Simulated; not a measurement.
# BaCO3: the cell at several levels of theory

An exercise on one series of results from a longer session: the logs are not shown, and one member is left open.

Code: an electronic-structure code. PAW datasets, plane waves, zero pressure. No spin polarisation and no zero-point or thermal motion.

### The structure to begin with

The symmetry is R3m (No. 160, trigonal); conventional cell a = 5.376 Å, c = 9.000 Å, 15.02 Å³ an atom. Around Ba lie 9 O at 2.75–2.86 Å; around C lie 3 O at 1.29 Å; around O lie 1 C at 1.29 Å.

Coordinates:

```
Ba C O
1.0
     2.68794    1.55188    2.99993
    -2.68794    1.55188    2.99993
     0.00000   -3.10377    2.99993
Ba C O
1 1 3
Direct
  0.02738 0.02738 0.02738
  0.46735 0.46735 0.46735
  0.18722 0.60302 0.60302
  0.60302 0.18722 0.60302
  0.60302 0.60302 0.18722
```

The first run:

Contents of input.yaml:

```yaml
crystal:
  lattice:
    - [2.6879433239, 1.5518848016, 2.9999319517]
    - [-2.6879433239, 1.5518848016, 2.9999319517]
    - [0.0, -3.1037696032, 2.9999319517]
  atoms:
    - { symbol: Ba, position: [0.02737796, 0.02737796, 0.02737796] }
    - { symbol: C, position: [0.46735411, 0.46735411, 0.46735411] }
    - { symbol: O, position: [0.18721907, 0.60302492, 0.60302492] }
    - { symbol: O, position: [0.60302492, 0.18721907, 0.60302492] }
    - { symbol: O, position: [0.60302492, 0.60302492, 0.18721907] }
kpoints:
  mp_grid: { grid: [6, 6, 6] }
hamiltonian:
  xc: pbe
scf:
  occupations: { method: fermi_dirac, width: 0.02 }
relax:
  f_tol: 0.005
  cell: {}
output:
  write_density: true
  write_potential: true
  elf: true
  volumetric_format: npy
```

Command:

```console
$ dft run input.yaml --threads 4 --pin off --max-ram 5529MiB --backend cpu --events-out ev --progress --plain --runs-dir out
```

Among the steps run: Relaxation with PBE; Relaxation with r2SCAN; Relaxation with PBEsol; Relaxation with LDA.

One table of the session follows, with a row left open; its other results are not shown here.

It belongs to the step «The cells side by side». 

```
 level  a (Å)  c (Å)  volume (Å³/atom)
   PBE  5.369  9.400            15.642
r2SCAN  5.355  9.051            14.985
PBEsol  5.301  9.070            14.715
   LDA      ?      ?                 ?
```

Estimate the missing values for LDA.

**Answer.** a (Å): 5.271; c (Å): 8.625; volume (Å³/atom): 13.836. In the column «a (Å)» it is the lowest.

The first relaxation changed the volume by +4.2 % from the start. The volume runs from LDA (least) to PBE (most), a spread of 13.1 %, or 4.2 % in length if all axes shared it alike.

Wall time of the runs with 5 atoms in the input: PBEsol relaxation, 16 s; PBE relaxation, 23 s; LDA relaxation, 25 s; r2SCAN relaxation, 26 s. They ran on 4 threads of Arm Neoverse V1. This isn't a like-for-like benchmark. The hosts were shared, so the times are rough. The program was a development build.
